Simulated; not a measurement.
The system is NiPt.

```
Pt Ni
1.0
     1.35360    0.78150    4.22965
    -1.35360    0.78150    4.22965
     0.00000   -1.56300    4.22965
Pt Ni
1 1
Direct
  0.50000 0.50000 0.50000
  0.00000 0.00000 0.00000
```

The cell comes from a database or a generator and needn't be the stable form of this composition.

Base run:

```yaml
Program: an electronic-structure code
Functional: PBEsol
Potentials_or_basis: built-in PAW
Cutoff: "420 eV (not typed: the program's choice for these potentials)"
k_mesh: 11 × 11 × 11
Occupations: fermi-dirac, width 0.05 eV
Spin: no spin polarisation
```

Its results: band gap on the k mesh none (metal or under the smearing width); pressure -8.7 GPa.

Q: The run is repeated on the same cell with these changes: spin from no spin polarisation to collinear spin, ferromagnetic start. What comes out?

A: Band gap on the k mesh none (metal or under the smearing width); pressure -7.2 GPa; net moment 1.03 μB per cell; site moments Pt +0.25; Ni +0.83 μB.

Caveats: the PAW data sets come from PBE, with cores solved anew for the run's functional, which leaves a small shift of forces and pressure.

Of two timed runs behind this (PBEsol single point; inputs of 2 atoms), the shorter took 2.7 s of wall time and the longer 6.7 s, on 2 threads of Arm Neoverse V2. Launch command: `dft run input.yaml --threads 2 --pin off --max-ram 5632MiB --backend cpu --events-out ev --progress --plain --runs-dir out`. The hosts were shared, and the program was a development build.
